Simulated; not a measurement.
The system is HgS.

```xyz
2
Lattice="0.0000 2.7908 2.7908 2.7908 0.0000 2.7908 2.7908 2.7908 0.0000" Properties=species:S:1:pos:R:3 pbc="T T T"
Hg    0.0000    0.0000    0.0000
S     2.7908    2.7908    2.7908
```

Measurements of this composition are mostly on another form, of space group No. 152.

| Quantity | Value |
| --- | --- |
| Program | unnamed code |
| Task | relaxation of cell and atoms |
| Functional | PBE |
| Dispersion | D4 |
| Potentials or basis | all-electron LAPW, scalar-relativistic |
| Basis error allowed | 0.001 eV/atom |
| k mesh | 8 × 8 × 8 |
| Occupations | fermi-dirac, width 0.05 eV |
| Spin | no spin polarisation |

At the start: volume 21.74 Å³/atom.

Question: Where does the relaxation end?

Answer: Over 5 steps the energy falls by 11.5 meV/atom and the volume is 20.69 Å³/atom (-4.8 %); space group Fm-3m (No. 225, to 0.05 Å).

Step by step:
```csv
step,energy change (eV),largest force (eV/Å),volume (Å³)
1,0.0000,0.0000,43.47
2,-0.0116,0.0000,40.01
3,-0.0229,0.0000,41.51
4,-0.0231,0.0000,41.38
5,-0.0231,0.0000,41.38
```

Final structure:
```
Hg S
1.0
     0.00000    2.74520    2.74520
     2.74520    0.00000    2.74520
     2.74520    2.74520    0.00000
Hg S
1 1
Direct
  0.00000 0.00000 0.00000
  0.50000 0.50000 0.50000
```

The PBE+D4 cell relaxation behind this (2 atoms in its input) needed 17 s (wall time) on one thread of Arm Neoverse V2, with a peak memory of 0.3 GiB. The command was `dft run input.yaml --threads 1 --pin off --max-ram 3072MiB --backend cpu --events-out ev --progress --plain --runs-dir out`. The host was shared, and the program was a development build.
